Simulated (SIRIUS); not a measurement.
# TlBr in SIRIUS: convergence with k mesh

Input of the first run (k mesh 1 × 1 × 1); the others differ in this setting and in those tied to it:

sirius.json

```json
{
  "control": {
    "processing_unit": "cpu",
    "std_evp_solver_name": "lapack",
    "gen_evp_solver_name": "lapack",
    "verbosity": 2,
    "print_forces": true,
    "ortho_rf": true,
    "use_second_variation": true,
    "rmt_max": 3.0,
    "num_bands_to_print": 24,
    "save_wf": true
  },
  "parameters": {
    "electronic_structure_method": "full_potential_lapwlo",
    "xc_functionals": ["XC_LDA_X", "XC_LDA_C_PW"],
    "core_relativity": "dirac",
    "valence_relativity": "iora",
    "num_fv_states": 36,
    "smearing": "fermi_dirac",
    "smearing_width": 0.0018374661,
    "pw_cutoff": 20,
    "gk_cutoff": 3.5,
    "lmax_apw": 11,
    "lmax_rho": 8,
    "lmax_pot": 8,
    "num_mag_dims": 0,
    "auto_rmt": 0,
    "ngridk": [1, 1, 1],
    "shiftk": [0, 0, 0],
    "num_dft_iter": 80,
    "energy_tol": 1e-07,
    "density_tol": 1e-05,
    "use_symmetry": true
  },
  "settings": {"tol_ne": 1e-10},
  "iterative_solver": {"type": "exact"},
  "mixer": {"type": "anderson", "beta": 0.5, "max_history": 8},
  "unit_cell": {
    "lattice_vectors": [[7.521109976, 0.0, 0.0], [0.0, 7.521109976, 0.0], [0.0, 0.0, 7.521109976]],
    "atom_types": ["Br", "Tl"],
    "atom_files": {"Br": "Br.json", "Tl": "Tl.json"},
    "atoms": {"Br": [[0.5, 0.5, 0.5]], "Tl": [[0.0, 0.0, 0.0]]}
  }
}
```

Contents of Br.json:

```json
{
  "name": "bromine",
  "symbol": "Br",
  "number": 35,
  "mass": 79.904,
  "rmin": 1e-06,
  "rmt": 2.4,
  "nrmt": 800,
  "rinf": 12.55,
  "core": "1s2s2p3s",
  "valence": [
    {"basis": [{"enu": -0.15, "dme": 0, "n": 0, "auto": 0}, {"enu": -0.15, "dme": 1, "n": 0, "auto": 0}]},
    {"l": 0, "n": 1, "basis": [{"enu": -0.2255, "dme": 0, "n": 0, "auto": 0}]},
    {"l": 1, "n": 2, "basis": [{"enu": -0.05, "dme": 0, "n": 0, "auto": 0}]},
    {"l": 2, "n": 3, "basis": [{"enu": -0.05, "dme": 0, "n": 0, "auto": 0}]},
    {"l": 3, "n": 4, "basis": [{"enu": -0.05, "dme": 0, "n": 0, "auto": 0}]}
  ],
  "lo": [
    {
      "l": 0,
      "basis": [{"enu": -0.2255, "dme": 0, "n": 0, "auto": 0}, {"enu": -0.2255, "dme": 1, "n": 0, "auto": 0}]
    },
    {
      "l": 0,
      "basis": [{"enu": -0.2255, "dme": 1, "n": 0, "auto": 0}, {"enu": -0.2255, "dme": 2, "n": 0, "auto": 0}]
    },
    {
      "l": 0,
      "basis": [{"enu": -0.2255, "dme": 0, "n": 0, "auto": 0}, {"enu": 1.8578, "dme": 0, "n": 0, "auto": 0}]
    },
    {"l": 1, "basis": [{"enu": -0.05, "dme": 0, "n": 0, "auto": 0}, {"enu": -0.05, "dme": 1, "n": 0, "auto": 0}]},
    {"l": 1, "basis": [{"enu": -0.05, "dme": 1, "n": 0, "auto": 0}, {"enu": -0.05, "dme": 2, "n": 0, "auto": 0}]},
    {
      "l": 1,
      "basis": [{"enu": -6.1136, "dme": 0, "n": 3, "auto": 1}, {"enu": -6.1136, "dme": 1, "n": 3, "auto": 1}]
    },
    {
      "l": 1,
      "basis": [{"enu": -0.05, "dme": 0, "n": 0, "auto": 0}, {"enu": 2.3458, "dme": 0, "n": 0, "auto": 0}]
    },
    {"l": 2, "basis": [{"enu": -0.05, "dme": 0, "n": 0, "auto": 0}, {"enu": -0.05, "dme": 1, "n": 0, "auto": 0}]},
    {
      "l": 2,
      "basis": [{"enu": -2.2202, "dme": 0, "n": 3, "auto": 1}, {"enu": -2.2202, "dme": 1, "n": 3, "auto": 1}]
    },
    {
      "l": 2,
      "basis": [{"enu": -2.2202, "dme": 1, "n": 3, "auto": 1}, {"enu": -0.05, "dme": 0, "n": 0, "auto": 0}]
    },
    {
      "l": 2,
      "basis": [{"enu": -0.05, "dme": 0, "n": 0, "auto": 0}, {"enu": 3.5611, "dme": 0, "n": 0, "auto": 0}]
    },
    {"l": 3, "basis": [{"enu": -0.05, "dme": 0, "n": 0, "auto": 0}, {"enu": -0.05, "dme": 1, "n": 0, "auto": 0}]},
    {
      "l": 3,
      "basis": [{"enu": -0.05, "dme": 0, "n": 0, "auto": 0}, {"enu": 2.9708, "dme": 0, "n": 0, "auto": 0}]
    }
  ],
  "free_atom": [... radial grid and density of the free atom, the start of the SCF ...]
}
```

Tl.json

```json
{
  "name": "thallium",
  "symbol": "Tl",
  "number": 81,
  "mass": 204.3833,
  "rmin": 1e-06,
  "rmt": 2.65,
  "nrmt": 800,
  "rinf": 19.46,
  "core": "1s2s2p3s3p3d4s4p4d",
  "valence": [
    {"basis": [{"enu": -0.15, "dme": 0, "n": 0, "auto": 0}, {"enu": -0.15, "dme": 1, "n": 0, "auto": 0}]},
    {"l": 0, "n": 1, "basis": [{"enu": -0.1324, "dme": 0, "n": 0, "auto": 0}]},
    {"l": 1, "n": 2, "basis": [{"enu": -0.05, "dme": 0, "n": 0, "auto": 0}]},
    {"l": 2, "n": 3, "basis": [{"enu": -0.05, "dme": 0, "n": 0, "auto": 0}]},
    {"l": 3, "n": 4, "basis": [{"enu": -0.05, "dme": 0, "n": 0, "auto": 0}]},
    {"l": 4, "n": 5, "basis": [{"enu": -0.05, "dme": 0, "n": 0, "auto": 0}]}
  ],
  "lo": [
    {
      "l": 0,
      "basis": [{"enu": -0.1324, "dme": 0, "n": 0, "auto": 0}, {"enu": -0.1324, "dme": 1, "n": 0, "auto": 0}]
    },
    {
      "l": 0,
      "basis": [{"enu": -4.7568, "dme": 0, "n": 5, "auto": 1}, {"enu": -4.7568, "dme": 1, "n": 5, "auto": 1}]
    },
    {
      "l": 0,
      "basis": [{"enu": -4.7568, "dme": 1, "n": 5, "auto": 1}, {"enu": -0.1324, "dme": 0, "n": 0, "auto": 0}]
    },
    {
      "l": 0,
      "basis": [{"enu": -0.1324, "dme": 0, "n": 0, "auto": 0}, {"enu": 2.146, "dme": 0, "n": 0, "auto": 0}]
    },
    {"l": 1, "basis": [{"enu": -0.05, "dme": 0, "n": 0, "auto": 0}, {"enu": -0.05, "dme": 1, "n": 0, "auto": 0}]},
    {
      "l": 1,
      "basis": [{"enu": -2.7501, "dme": 0, "n": 5, "auto": 1}, {"enu": -2.7501, "dme": 1, "n": 5, "auto": 1}]
    },
    {
      "l": 1,
      "basis": [{"enu": -2.7501, "dme": 1, "n": 5, "auto": 1}, {"enu": -0.05, "dme": 0, "n": 0, "auto": 0}]
    },
    {
      "l": 1,
      "basis": [{"enu": -0.05, "dme": 0, "n": 0, "auto": 0}, {"enu": 2.5701, "dme": 0, "n": 0, "auto": 0}]
    },
    {"l": 2, "basis": [{"enu": -0.05, "dme": 0, "n": 0, "auto": 0}, {"enu": -0.05, "dme": 1, "n": 0, "auto": 0}]},
    {
      "l": 2,
      "basis": [{"enu": -0.5314, "dme": 0, "n": 5, "auto": 1}, {"enu": -0.5314, "dme": 1, "n": 5, "auto": 1}]
    },
    {
      "l": 2,
      "basis": [{"enu": -0.5314, "dme": 1, "n": 5, "auto": 1}, {"enu": -0.05, "dme": 0, "n": 0, "auto": 0}]
    },
    {
      "l": 2,
      "basis": [{"enu": -0.05, "dme": 0, "n": 0, "auto": 0}, {"enu": 2.9119, "dme": 0, "n": 0, "auto": 0}]
    },
    {"l": 3, "basis": [{"enu": -0.05, "dme": 0, "n": 0, "auto": 0}, {"enu": -0.05, "dme": 1, "n": 0, "auto": 0}]},
    {
      "l": 3,
      "basis": [{"enu": -4.1751, "dme": 0, "n": 4, "auto": 1}, {"enu": -4.1751, "dme": 1, "n": 4, "auto": 1}]
    },
    {
      "l": 3,
      "basis": [{"enu": -4.1751, "dme": 1, "n": 4, "auto": 1}, {"enu": -0.05, "dme": 0, "n": 0, "auto": 0}]
    },
    {
      "l": 3,
      "basis": [{"enu": -0.05, "dme": 0, "n": 0, "auto": 0}, {"enu": 3.2537, "dme": 0, "n": 0, "auto": 0}]
    },
    {"l": 4, "basis": [{"enu": -0.05, "dme": 0, "n": 0, "auto": 0}, {"enu": -0.05, "dme": 1, "n": 0, "auto": 0}]},
    {
      "l": 4,
      "basis": [{"enu": -0.05, "dme": 0, "n": 0, "auto": 0}, {"enu": 2.6841, "dme": 0, "n": 0, "auto": 0}]
    }
  ],
  "free_atom": [... radial grid and density of the free atom, the start of the SCF ...]
}
```

Contents of sirius_start.json:

```json
{
  "control": {
    "processing_unit": "cpu",
    "std_evp_solver_name": "lapack",
    "gen_evp_solver_name": "lapack",
    "verbosity": 1,
    "print_forces": false,
    "ortho_rf": true,
    "use_second_variation": true,
    "rmt_max": 3.0,
    "num_bands_to_print": 24,
    "save_wf": false
  },
  "parameters": {
    "electronic_structure_method": "full_potential_lapwlo",
    "xc_functionals": ["XC_LDA_X", "XC_LDA_C_PW"],
    "core_relativity": "dirac",
    "valence_relativity": "iora",
    "num_fv_states": 36,
    "smearing": "fermi_dirac",
    "smearing_width": 0.0055123983,
    "pw_cutoff": 20,
    "gk_cutoff": 2.8,
    "lmax_apw": 11,
    "lmax_rho": 8,
    "lmax_pot": 8,
    "num_mag_dims": 0,
    "auto_rmt": 0,
    "ngridk": [1, 1, 1],
    "shiftk": [0, 0, 0],
    "num_dft_iter": 30,
    "energy_tol": 0.01,
    "density_tol": 0.05,
    "use_symmetry": true
  },
  "settings": {"tol_ne": 1e-10},
  "iterative_solver": {"type": "exact"},
  "mixer": {"type": "anderson", "beta": 0.5, "max_history": 8},
  "unit_cell": {
    "lattice_vectors": [[7.521109976, 0.0, 0.0], [0.0, 7.521109976, 0.0], [0.0, 0.0, 7.521109976]],
    "atom_types": ["Br", "Tl"],
    "atom_files": {"Br": "Br.json", "Tl": "Tl.json"},
    "atoms": {"Br": [[0.5, 0.5, 0.5]], "Tl": [[0.0, 0.0, 0.0]]}
  }
}
```

Potentials or basis: all-electron FP-LAPW, apw+lo standard.

Command:

```console
$ OMP_NUM_THREADS=1 sirius.scf --input=sirius_start.json --output=start.json
$ OMP_NUM_THREADS=1 sirius.scf --input=sirius.json --output=output.json --task=1
```

Hardware: 1 thread of Arm Neoverse V1 (shared host).

Question: The values tried are 1 × 1 × 1, 2 × 2 × 2, 3 × 3 × 3, 4 × 4 × 4, 6 × 6 × 6, 7 × 7 × 7, 9 × 9 × 9, loosest first. From which on does the energy stay within 1 meV/atom of the tightest run that finished?

Answer: From 6 × 6 × 6 on.

| k mesh | energy less the tightest run, at zero smearing (meV/atom) | gap on the mesh (eV) | SCF cycles | CPU time (s) | peak memory (GiB) |
| --- | --- | --- | --- | --- | --- |
| 1 × 1 × 1 | 37.75 | 7.872 | 7 | 56 | 0.44 |
| 2 × 2 × 2 | 266.80 | 1.495 | 8 | 64 | 0.45 |
| 3 × 3 × 3 | 4.55 | 3.505 | 9 | 68 | 0.45 |
| 4 × 4 × 4 | 7.50 | 1.663 | 8 | 73 | 0.48 |
| 6 × 6 × 6 | 0.45 | 1.672 | 8 | 90 | 0.53 |
| 7 × 7 × 7 | -0.05 | 2.136 | 7 | 83 | 0.53 |
| 9 × 9 × 9 | 0.00 | 1.967 | 6 | 97 | 0.59 |

Not settled before the last step: the gap on the mesh (to 0.01 eV). Meshes of other sizes hit other points, so gaps and Fermi surfaces needn't settle smoothly. The tightest run that finished is the yardstick and may itself not be fully converged.

Caveat, for the tightest run too: spin-orbit coupling is left out, which as a rule narrows the gap of such compounds by several tenths of an eV; an odd mesh through Γ misses points on the zone boundary, where band edges often lie.
